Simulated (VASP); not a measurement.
Crystal: BaZn2As2.

```
CELL_PARAMETERS angstrom
-2.05379 2.05379 6.81097
2.05379 -2.05379 6.81097
2.05379 2.05379 -6.81097
ATOMIC_POSITIONS crystal
Ba 0.00000 0.00000 0.00000
Zn 0.75000 0.25000 0.50000
Zn 0.25000 0.75000 0.50000
As 0.63861 0.63861 0.00000
As 0.36139 0.36139 0.00000
```

The cell is a database's computed one.

```yaml
Program: VASP 6.6.1
Task: relaxation of cell and atoms
Functional: PBE
Potentials_or_basis: VASP PAW PBE potentials, release 64 (Ba_sv, Zn, As)
Cutoff: 600 eV
k_mesh: 12 × 12 × 12
Occupations: gaussian, width 0.03 eV
Spin: no spin polarisation
```

At the start: pressure 2.3 GPa; volume 22.98 Å³/atom.

Problem. Where does the relaxation end?

Solution. Over 6 steps the energy falls by 7.2 meV/atom and the volume is 23.73 Å³/atom (+3.3 %); space group I4/mmm (No. 139, to 0.05 Å).

Step by step:
| step | energy change (eV) | largest force (eV/Å) | pressure (GPa) | volume (Å³) |
| --- | --- | --- | --- | --- |
| 1 | 0.0000 | 0.3813 | 2.30 | 114.92 |
| 2 | -0.0315 | 0.0109 | -0.71 | 120.48 |
| 3 | -0.0345 | 0.0741 | -0.05 | 119.15 |
| 4 | -0.0345 | 0.0690 | -0.15 | 119.24 |
| 5 | -0.0353 | 0.0480 | -0.12 | 119.07 |
| 6 | -0.0362 | 0.0029 | 0.00 | 118.66 |

Final structure:
```
Ba Zn As
1.0
    -2.08249    2.08249    6.84044
     2.08249   -2.08249    6.84044
     2.08249    2.08249   -6.84044
Ba Zn As
1 2 2
Direct
  0.00000 0.00000 0.00000
  0.75000 0.25000 0.50000
  0.25000 0.75000 0.50000
  0.63657 0.63657 0.00000
  0.36343 0.36343 0.00000
```

Cost: the PBE cell relaxation behind this (5 atoms in its input) took 47 min (wall time) on one MPI rank of Intel Xeon Platinum 8488C (Sapphire Rapids). The command was `mpirun -np 1 vasp_std > vasp.out`. The host was shared with other jobs, which can slow a run.
